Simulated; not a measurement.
**BAsO4: one crystal by all-electron and frozen-core methods**

Does the method matter for BAsO4? The same cell, functional and mesh are run with LAPW, all electrons, PAW with frozen cores and datasets made for this crystal.

Computed with an electronic-structure code (DFT PBE, scalar-relativistic, unless a step's input says otherwise).

**1. The system as given**

It takes space group I-4 (No. 82, tetragonal). The conventional cell has a = 4.458 Å, b = 4.458 Å, c = 6.796 Å, α = 90.00°, β = 90.00°, γ = 90.00°. Around B (site symmetry -4) lie 4 O at 1.49 Å. Around As (site symmetry -4) lie 4 O at 1.66 Å. Around O (site symmetry 1) lie 1 B at 1.49 Å and 1 As at 1.66 Å.

Coordinates:

```cif
data_structure
_symmetry_space_group_name_H-M 'P 1'
_symmetry_Int_Tables_number 1
_cell_length_a 4.6350
_cell_length_b 4.6350
_cell_length_c 4.6350
_cell_angle_alpha 122.511
_cell_angle_beta 122.511
_cell_angle_gamma 85.703
_cell_volume 67.53
loop_
_atom_site_label
_atom_site_type_symbol
_atom_site_fract_x
_atom_site_fract_y
_atom_site_fract_z
_atom_site_occupancy
B1 B 0.75000 0.25000 0.50000 1
As1 As 0.00000 0.00000 0.00000 1
O1 O 0.40000 0.30000 0.42000 1
O2 O 0.70000 0.12000 0.10000 1
O3 O 0.88000 0.98000 0.58000 1
O4 O 0.02000 0.60000 0.90000 1
```

The geometry is a database entry used as it stands. It may stem from high pressure or temperature, or be incomplete, so it serves as a test cell.

Atoms are numbered in the order of the input: B1, As2, O3, O4, O5, O6.

**2. LAPW, all electrons**

Contents of input.yaml:

```yaml
crystal:
  lattice:
    - [-2.229, 2.229, 3.398]
    - [2.229, -2.229, 3.398]
    - [2.229, 2.229, -3.398]
  atoms:
    - { symbol: B, position: [0.75, 0.25, 0.5] }
    - { symbol: As, position: [0.0, 0.0, 0.0] }
    - { symbol: O, position: [0.4, 0.3, 0.42] }
    - { symbol: O, position: [0.7, 0.12, 0.1] }
    - { symbol: O, position: [0.88, 0.98, 0.58] }
    - { symbol: O, position: [0.02, 0.6, 0.9] }
kpoints:
  mp_grid: { grid: [7, 7, 8] }
  band_path:
    path:
      - [0.0, 0.0, 0.0]
      - [0.0, 0.0, 0.5]
      - [0.25, 0.25, 0.25]
      - [0.0, 0.5, 0.0]
      - [0.0, 0.0, 0.0]
      - [0.5, 0.5, -0.5]
      - [0.3575755058, 0.6424244942, -0.3575755058]
      - [-0.3575755058, 0.3575755058, 0.3575755058]
      - [0.0, 0.0, 0.0]
    npoints: 8
scf:
  occupations: { method: fermi_dirac, width: 0.02 }
hamiltonian:
  xc: pbe
  pseudopotentials: { kind: all_electron, lapw: { basis_error: 0.001 } }
output:
  forces: true
  stress: true
  eigenvalues: true
  populations: true
  dos: { projected: true, de: 0.2, e_range: [-14, 8] }
```

Output:

```text
Warning: crystal.symmetry: narrowed to the stabiliser of the k-point mesh — unitary ops 4 → 1; excluded 3 operations that carry a point of the 7×7×8 mesh (shift [0, 0, 0]) off the mesh (the run samples exactly the mesh kpoints.mp_grid names, as under crystal.symmetry.detect: false, and its converged state has the mesh's symmetry, not the crystal's; ε∞, the Born charges and the force constants of a linear response (`dielectric:` by the response, `phonons.method: dfpt`) are averaged over those of the crystal's operations that the state keeps within a tolerance, where `mesh_tensors`, `unaveraged_element` or `gamma_mean_max_change_ev_ang2` stands beside them; a row that `dielectric.field_direction` solves alone is averaged likewise, with nothing beside; a Γ-centred mesh of equal divisions is mapped onto itself by every operation and keeps the whole group, as does a half-shifted one under kpoints.further_shifts: images)
B: projections on atomic orbitals take those of the free atom 1s2 2s2 2p1, of charge +0.00 (hamiltonian.pseudopotentials.projection_atoms)
As: projections on atomic orbitals take those of the free atom 1s2 2s2 2p6 3s2 3p6 3d10 4s2 4p3, of charge +0.00 (hamiltonian.pseudopotentials.projection_atoms)
O: projections on atomic orbitals take those of the free atom 1s2 2s2 2p4, of charge +0.00 (hamiltonian.pseudopotentials.projection_atoms)
LAPW: plane waves up to 12.741 Å⁻¹, error target 1.0e-3 eV per atom; small_component_spin mean_spin; B in spheres of 0.753 Å, 5 of its electrons in bands, Dirac shells []; O in spheres of 0.734 Å, 8 of its electrons in bands, Dirac shells []; As in spheres of 0.926 Å, 23 of its electrons in bands, Dirac shells []
Engine: dft
Pseudopotentials: kind: all_electron
Pseudopotential: B, LAPW, valence charge 5, Koelling and Harmon's equation, gaussian nucleus
Pseudopotential: As, LAPW, valence charge 23, Koelling and Harmon's equation, gaussian nucleus
Pseudopotential: O, LAPW, valence charge 8, Koelling and Harmon's equation, gaussian nucleus
Functional definition: PBE
  parameter kappa = 0.804
  parameter beta = 0.06672455060314922
  exchange = pbe_x(kappa = kappa, mu = beta*pi^2/3)
  correlation = pbe_c(beta = beta)
Crystal: 6 atoms, lattice volume = 67.531 Å³
Basis set: ecut = 618.4398293536583 eV, 2341 PW (Γ), exchange–correlation at level 2
Bands: 36, of which v1, the nominal top of the filled ones, is band 30 counted from 1 (29 counted from 0)
Symmetry: 1 space group operations
k-points: 197 of 392 (time reversal used)
Non-local potential: B, projectors of the file, none
Non-local potential: As, projectors of the file, none
Non-local potential: O, projectors of the file, none
Initial density: superposition of atomic densities (chi_scale 0.1, normalization cell, long waves kept (reshape's long-wave potential 0.04 eV rms))
Initial wavefunctions: plane waves of lowest kinetic energy (no species holds an atomic orbital)
Functional: x = pbe(κ = 0.804, μ = 0.2195149727645171), c = pbe(β = 0.06672455060314922)
iter 1 solved again at ethr=2.24e-2 eV; its pass at ethr=1.00e-1 eV (dr2=1.34e1 eV) is discarded
SCF iter   1: F=—  HF=-70398.730262 eV  |F-HF|=—  |Δ(HF+E_count)|=         —  Δρ=1.40e-1  dr2=1.34e1  ethr=2.24e-2  ⟨swp⟩=2.0  Hψ=48632  notcnv=0
preconditioner: auto → none  [insulator: Δε(μ)=6.921 eV  Ē_g=23.745 eV  σ=0.020 eV  W_gap=1.00  n_scr=14 (ndim 8)  ℏωp=29.3 eV  f_vac=0.171  D(μ)=0.00/eV (n_scr^D=0)  ε∞_Penn≈2.5]
iter 2 solved again at ethr=1.75e-3 eV; its pass at ethr=2.23e-2 eV (dr2=1.05e0 eV) is discarded
SCF iter   2: F=—  HF=-70394.218279 eV  |F-HF|=—  |Δ(HF+E_count)|=    4.51e0  Δρ=4.85e-2  dr2=1.06e0  ethr=1.75e-3  ⟨swp⟩=2.0  Hψ=38613  notcnv=0  defer=1
SCF iter   3: F=—  HF=-70393.469391 eV  |F-HF|=—  |Δ(HF+E_count)|=   7.49e-1  Δρ=1.74e-2  dr2=1.29e-1  ethr=1.75e-3  ⟨swp⟩=3.0  Hψ=22852  notcnv=0
SCF iter   4: F=—  HF=-70393.476305 eV  |F-HF|=—  |Δ(HF+E_count)|=         —  Δρ=2.56e-3  dr2=5.41e-3  ethr=2.15e-4  ⟨swp⟩=3.0  Hψ=22230  notcnv=0
the basis was enlarged: its passes take 5.1 MiB over the memory plan, 2 of 2 planned eigensolver slots
SCF iter   5: F=—  HF=-70393.471087 eV  |F-HF|=—  |Δ(HF+E_count)|=   5.22e-3  Δρ=6.89e-4  dr2=1.94e-4  ethr=9.02e-6  ⟨swp⟩=3.0  Hψ=21639  notcnv=0
SCF iter   6: F=—  HF=-70393.471085 eV  |F-HF|=—  |Δ(HF+E_count)|=   2.16e-6  Δρ=1.93e-4  dr2=1.03e-5  ethr=3.24e-7  ⟨swp⟩=3.0  Hψ=19723  notcnv=0
SCF iter   7: F=—  HF=-70393.471101 eV  |F-HF|=—  |Δ(HF+E_count)|=   1.67e-5  Δρ=3.44e-5  dr2=3.47e-7  ethr=1.71e-8  ⟨swp⟩=3.0  Hψ=20658  notcnv=0
SCF iter   8: F=-70393.471102 eV  HF=-70393.471102 eV  |F-HF|=1.65e-8  |Δ(HF+E_count)|=   6.00e-7  Δρ=6.44e-6  dr2=3.20e-8  ethr=5.78e-10  ⟨swp⟩=3.0  Hψ=21276  notcnv=0
SCF 1 converged in 8 iterations: F = -70393.471102 eV  dr2 = 3.20e-8
NSCF: frozen V_eff on 65 k-points
SCF converged after 8 iterations
Free energy (F): -70393.471102 eV
Harris-Foulkes:  -70393.471102 eV  (|F-HF|=1.65e-8)
Internal energy: -70393.471102 eV  (E = F + TS)
E sigma→0 (E₀):  -70393.471102 eV
Fermi energy:    6.736403 eV
--- Per-component energies (eV) ---
  E_band       = -5848.939100
  E_kinetic    = 71760.924423
  E_xc         = -3328.673605
  E_electrostatic = -138825.721920  (all electrons and nuclei)
  E_smearing   = -0.000000  (= −TS)
  E_closure    = 0.000000  (closes the sum)
  E_atoms      = -70352.359988  (free atoms, spherical and without spin; not in F)
  Σ components = -70393.471102   (vs F -70393.471102, Δ=0.00e0)
  Basis errors (estimates in eV, not in F): energy 4.7e-4 per atom: plane waves 4.2e-4 (2.6e-4 summed), levels above the bands 2.0e-227, relativity 7.6e-8, radial functions 4.9e-5, core shells 5.0e-9; eigenvalues (radial functions only) 3.2e-6; not estimated: angular momenta, meshes, grids; target (lapw.basis_error) 1.0e-3; muffin-tin radii B 0.753 Å, O 0.734 Å, As 0.926 Å
--- Forces (eV/Å), atoms counted from 1 ---
  atom   1  B     -0.00000393    -0.00000918    -0.00000073
  atom   2  As     0.00000150    -0.00000455     0.00000234
  atom   3  O      0.48277266     1.74709809     0.54726031
  atom   4  O      1.74710254    -0.48277479    -0.54726027
  atom   5  O     -0.48277349    -1.74710677     0.54726198
  atom   6  O     -1.74710695     0.48280891    -0.54726746
  max |Σ_I F_I| component: 1.17e-5 eV/Å
--- Stress (GPa, compression-positive) ---
        9.550848      -0.000022       0.000055
       -0.000022       9.550829      -0.000034
        0.000055      -0.000034      10.735038
  P = ⅓ Tr σ = 9.9456 GPa (99.456 kbar)
--- Band table (eV; the first three rows and the last of 197) ---
  k-point 0: bands = ["-499.7593", "-499.7593", "-499.7593", "-499.7592", "-180.8527", "-168.5962", "-124.2482", "-124.2482", "-124.2229", "-31.4123", "-31.3958", "-31.3958", "-31.2896", "-31.2569", "-16.5186", "-13.2714", "-13.2713", "-12.8981", "-6.4442", "-2.4282", "-2.4282", "-1.4239", "0.9730", "1.6805", "2.5369", "3.1990", "3.1990", "3.5967", "3.6820", "3.6820", "9.3324", "12.3343", "14.1543", "14.1543", "14.8672", "18.0873"]
  k-point 1: bands = ["-499.7593", "-499.7593", "-499.7593", "-499.7592", "-180.8527", "-168.5962", "-124.2482", "-124.2482", "-124.2229", "-31.4123", "-31.3959", "-31.3957", "-31.2896", "-31.2569", "-16.4256", "-13.4312", "-13.2922", "-12.9245", "-6.2783", "-2.6056", "-2.2900", "-1.2782", "0.8639", "1.8111", "2.5843", "3.0379", "3.1765", "3.4374", "3.6280", "3.7412", "9.6521", "12.5023", "13.7878", "14.1582", "15.1489", "17.5641"]
  k-point 2: bands = ["-499.7593", "-499.7593", "-499.7593", "-499.7592", "-180.8527", "-168.5962", "-124.2482", "-124.2482", "-124.2229", "-31.4123", "-31.3961", "-31.3955", "-31.2894", "-31.2568", "-16.1594", "-13.8403", "-13.3410", "-12.9968", "-5.8456", "-2.9809", "-1.9355", "-0.9943", "0.6340", "1.9380", "2.4429", "2.7615", "3.1044", "3.3208", "3.6857", "3.8422", "10.2555", "12.8513", "13.3212", "14.2407", "15.6013", "17.0183"]
  k-point 196: bands = ["-499.7593", "-499.7593", "-499.7593", "-499.7592", "-180.8527", "-168.5962", "-124.2482", "-124.2482", "-124.2229", "-31.4123", "-31.3960", "-31.3954", "-31.2894", "-31.2568", "-15.9743", "-14.0917", "-13.3729", "-13.0485", "-5.5552", "-3.0148", "-1.7973", "-1.0516", "0.7774", "1.5177", "2.4264", "2.6743", "3.1336", "3.3986", "3.7129", "3.8617", "10.4638", "12.9902", "13.1990", "14.0983", "15.7144", "16.8654"]
--- Löwdin populations: 6 sites ---
  site symbol       q [e]
     0      B      4.3902
     1     As     30.9124
     2      O      8.5857
     3      O      8.5857
     4      O      8.5857
     5      O      8.5857
  spilling = 0.005068 (of n_electrons = 70.000000)
```

It took 7.6 min on 2 threads, shared host.

In short: pressure 9.95 GPa; gap 5.22 eV, indirect from N to Γ; largest force 1.893 eV/Å.

At the corners of the path (eV, zero at the valence-band top):

```tsv
point	band 27	band 28	band 29	band 30	band 31	band 32	band 33
Γ	-0.91	-0.51	-0.43	-0.43	5.22	8.22	10.04
X	-0.58	-0.55	-0.36	-0.11	6.59	8.90	9.38
P	-0.71	-0.56	-0.50	-0.16	6.55	8.66	9.42
N	-1.11	-0.85	-0.39	0.00	6.47	8.78	9.53
Γ	-0.91	-0.51	-0.43	-0.43	5.22	8.22	10.04
M	-2.02	-1.80	-0.06	-0.06	7.31	8.41	8.41
S	-1.36	-0.94	-0.21	-0.16	6.95	8.28	8.83
S0	-1.36	-0.94	-0.21	-0.16	6.95	8.28	8.83
Γ	-0.91	-0.51	-0.43	-0.43	5.22	8.22	10.04
```

(Continued in part 2 of 2.)
